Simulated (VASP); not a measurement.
TlF:

```
Tl F
1.0
     0.00000    2.74750    3.04000
     2.59000    0.00000    3.04000
     2.59000    2.74750    0.00000
Tl F
1 1
Direct
  0.00000 0.00000 0.00000
  0.50000 0.50000 0.50000
```

- Program: VASP 6.6.1
- Task: single point
- Functional: PBE
- Potentials or basis: VASP PAW PBE potentials, release 64 (Tl_d, F)
- Cutoff: 520 eV
- k mesh: 8 × 8 × 8
- Occupations: fermi-dirac, width 0.05 eV
- Spin: no spin polarisation

On this cell: pressure 3.6 GPa; largest force under 0.003 eV/Å; band gap on the k mesh 1.93 eV, direct.

The same run follows on a disturbed copy (atoms moved at random, drawn with an rms of 0.05 Å):

```
Tl F
1.0
     0.00000    2.74750    3.04000
     2.59000    0.00000    3.04000
     2.59000    2.74750    0.00000
Tl F
1 1
Direct
  0.99367 0.00944 0.98162
  0.48849 0.50213 0.49969
```

Task: What changes?

Result: The energy moves by +0.3 meV/atom; pressure 3.7 GPa; largest force 0.053 eV/Å; band gap on the k mesh 1.93 eV, direct.

Forces in eV/Å, atoms in the order of the input:
```
Tl   0.048  0.015  0.017
F   -0.048 -0.015 -0.017
```

Stress tensor (GPa, compression positive):
```
 7.67  0.00  0.00
 0.00  3.37  0.00
 0.00  0.00 -0.06
```

Caveats: spin-orbit coupling is left out, which as a rule narrows the gap of such compounds by several tenths of an eV.

A k mesh can miss the band edges.

Timing: of two timed runs behind this (PBE single point; inputs of 2 atoms), the shorter took 29 s of wall time and the longer 76 s, on one MPI rank of Intel Xeon 6975P-C (Granite Rapids). Launch command: `mpirun -np 1 vasp_std > vasp.out`. The hosts were shared with other jobs, which can slow a run.
